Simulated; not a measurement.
# LiHg: properties at the relaxed cell

An exercise on one series of results from a longer session: the logs are not shown, and one member is left open.

Method: DFT PBE, scalar-relativistic, plane waves, PAW.

### The system as given

It takes space group Pm-3m (No. 221, cubic). The conventional cell has a = 3.338 Å, b = 3.338 Å, c = 3.338 Å, α = 90.00°, β = 90.00°, γ = 90.00°. Li (site symmetry m-3m) is surrounded by 8 Hg at 2.89 Å. Hg (site symmetry m-3m) is surrounded by 8 Li at 2.89 Å.

Structure file:

```
Li Hg
1.0
     3.33844    0.00000    0.00000
     0.00000    3.33844    0.00000
     0.00000    0.00000    3.33844
Li Hg
1 1
Direct
  0.00000 0.00000 0.00000
  0.50000 0.50000 0.50000
```

This cell was relaxed beforehand with the same method: volume 18.60 Å³/atom, gap on the mesh none (metal).

Set-up of the first run:

Contents of input.yaml:

```yaml
crystal:
  lattice:
    - [3.3384414199, 0.0, 0.0]
    - [0.0, 3.3384414199, 0.0]
    - [0.0, 0.0, 3.3384414199]
  atoms:
    - { symbol: Li, position: [0.0, 0.0, 0.0] }
    - { symbol: Hg, position: [0.5, 0.5, 0.5] }
basis:
  ecutwfc: 420
kpoints:
  mp_grid: { grid: [12, 12, 12] }
  band_path:
    path:
      - [[0.0, 0.0, 0.0], [0.0, 0.5, 0.0], [0.5, 0.5, 0.0], [0.0, 0.0, 0.0], [0.5, 0.5, 0.5], [0.0, 0.5, 0.0]]
      - [[0.5, 0.5, 0.5], [0.5, 0.5, 0.0]]
    npoints: 14
hamiltonian:
  xc: pbe
scf:
  occupations: { method: gaussian, width: 0.1 }
  n_extra_bands: 6
output:
  forces: true
  stress: true
  eigenvalues: true
  populations: true
  dos: { projected: true, de: 0.02, nscf_kmesh: { grid: [18, 18, 18] } }
  bader: true
  write_density: true
  write_potential: true
  elf: true
  volumetric_format: npy
```

Command:

```sh
$ dft run input.yaml --threads 1 --pin off --max-ram 2560MiB --backend cpu --events-out ev --progress --plain --runs-dir out
```

Steps of the session up to this table: Static run: bands, density of states and charges; Relaxing with PBEsol; Relaxing with LDA; The cell under PBE+D3(BJ).

One table of the session follows, with a row left open; its other results are not shown here.

It belongs to the step «One structure, several functionals». 

| functional | a (Å) | b (Å) | c (Å) | volume (Å³/atom) |
| --- | --- | --- | --- | --- |
| PBE | 3.338 | 3.338 | 3.338 | 18.60 |
| PBEsol | 3.258 | 3.258 | 3.258 | 17.28 |
| LDA | ? | ? | ? | ? |
| PBE+D3(BJ) | 3.242 | 3.242 | 3.242 | 17.04 |

**Question.** Estimate the row for LDA.

The run gave: a (Å): 3.196; b (Å): 3.196; c (Å): 3.196; volume (Å³/atom): 16.32. In the column «a (Å)» it is the lowest.

Wall time of the runs with 2 atoms in the input, where recorded: PBEsol cell relaxation, 9.4 s; LDA cell relaxation, 9.7 s; PBE+D3(BJ) cell relaxation, 9.7 s; PBE cell relaxation, 10 s; PBE single point with spin-orbit coupling, 16 s; PBE single point, 16 s. They ran on one thread of Intel Xeon Platinum 8488C (Sapphire Rapids), where recorded. This isn't a like-for-like benchmark. Some hosts were shared, and the program was a development build.
